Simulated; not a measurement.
Input and command of a calculation (plane waves; scalar-relativistic PAW potentials unless the input names others):

```yaml
crystal:
  lattice:
    - [2.8768790114, 0.0, 0.0]
    - [0.0, 2.8768790114, 0.0]
    - [0.0, 0.0, 3.5265979653]
  atoms:
    - { symbol: Zn, position: [0.0, 0.0, 0.0] }
    - { symbol: Pt, position: [0.5, 0.5, 0.5] }
basis:
  ecutwfc: "250 eV"
kpoints:
  mp_grid: { grid: [14, 14, 12] }
hamiltonian:
  xc: pbe
scf:
  occupations: { method: gaussian, width: 0.1 }
  convergence: { dr2_threshold: 1.0e-05 }
output:
  forces: true
  eigenvalues: true
  stress: true
```

```bash
dft run input.yaml --threads 1 --pin off --max-ram 2560MiB --backend cpu --events-out ev --progress --plain --runs-dir out
```

Abridged log:
```
Warning: basis.ecutwfc = 250 eV is below the records' recommended 420 eV, and the density's cutoff is lower with it unless basis.ecutrho_ratio is high enough to keep the records' density cutoff: compare with a run at a higher cutoff
Warning: scf.convergence.dr2_threshold = 1e-5 eV is looser than this run's default, which is 1e-7 eV or tighter. The error in the forces grows as the threshold's square root, so leave the key out unless less accurate forces are enough
Warning: output.stress: scf.convergence.dr2_threshold = 1e-5 eV is looser than the 2e-10 eV advised for a printed stress (1e-10 eV for each atom of the cell: 2). ...
Basis set: ecut = 250 eV, 269 PW (Γ), exchange–correlation on 30×30×40 points (8 copies of the dense FFT grid, shifted against one another)
Bands: 19, of which v1, the nominal top of the filled ones, is band 15 counted from 1 (14 counted from 0)
Symmetry: 16 space group operations
k-points: 252 of 2352
SCF iter   1: F=—  HF=-15840.655873 eV  |F-HF|=—  |Δ(HF+E_count)|=         —  Δρ=3.51e-2  dr2=1.62e-1  ethr=1.77e-3  ⟨swp⟩=3.8  Hψ=18562  notcnv=0
SCF iter   2: F=—  HF=-15840.486916 eV  |F-HF|=—  |Δ(HF+E_count)|=   1.69e-1  Δρ=2.25e-2  dr2=8.92e-2  ethr=5.39e-4  ⟨swp⟩=2.0  Hψ=10538  notcnv=0  defer=32
SCF iter   3: F=—  HF=-15840.470314 eV  |F-HF|=—  |Δ(HF+E_count)|=   1.66e-2  Δρ=4.86e-3  dr2=2.35e-3  ethr=2.97e-4  ⟨swp⟩=2.5  Hψ=8933  notcnv=0  defer=32
SCF iter   4: F=—  HF=-15840.469699 eV  |F-HF|=—  |Δ(HF+E_count)|=   6.15e-4  Δρ=7.65e-4  dr2=4.93e-5  ethr=7.83e-6  ⟨swp⟩=2.0  Hψ=7570  notcnv=0  defer=32
SCF iter   5: F=-15840.469730 eV  HF=-15840.469729 eV  |F-HF|=1.40e-6  |Δ(HF+E_count)|=   2.96e-5  Δρ=1.29e-4  dr2=1.69e-6  ethr=1.64e-7  ⟨swp⟩=2.0  Hψ=8535  notcnv=0  defer=32
SCF iter   6: F=-15840.469730 eV  HF=-15840.469730 eV  |F-HF|=2.31e-8  |Δ(HF+E_count)|=   1.62e-6  Δρ=9.99e-6  dr2=2.72e-8  ethr=5.62e-9  ⟨swp⟩=2.0  Hψ=15394  notcnv=0
SCF 1 converged in 6 iterations: F = -15840.469730 eV  dr2 = 2.72e-8
SCF converged after 6 iterations
Free energy (F): -15840.469730 eV
Harris-Foulkes:  -15840.469730 eV  (|F-HF|=2.31e-8)
Internal energy: -15840.467500 eV  (E = F + TS)
E sigma→0 (E₀):  -15840.468615 eV
Entropy (-TS):   -0.002230 eV (-1.115 meV/atom)
Fermi energy:    17.625267 eV
--- Forces (eV/Å), atoms counted from 1 ---
  atom   1  Zn     0.00000000     0.00000000     0.00000000
  atom   2  Pt     0.00000000     0.00000000     0.00000000
--- Stress (GPa, compression-positive) ---
        4.829603       0.000000       0.000000
        0.000000       4.829603       0.000000
        0.000000       0.000000       7.004373
  P = ⅓ Tr σ = 5.5545 GPa (55.545 kbar)
```

Apart from outputs, empty bands and the relaxation, which only the reference makes, the input differs from a reference run on usual settings in basis.ecutwfc: 420 → "250 eV"; scf.convergence.dr2_threshold: not typed → 1e-05. The reference, at the same geometry, ended its own course with pressure 0.00 GPa, largest force 0.000 eV/Å, no gap on the mesh. This run converged in 6 SCF iterations with an energy at zero smearing 1.3 eV/atom above the reference's, pressure 5.55 GPa, largest force 0.000 eV/Å, no gap on the mesh. Its cutoff is looser than usual, and the result moved.

The SCF went on to a residual of 2.7e-08 eV, far under the typed threshold, which therefore didn't bind.

It took 3.3 s on 1 thread of Arm Neoverse V2 (shared host), peak memory 0.33 GiB.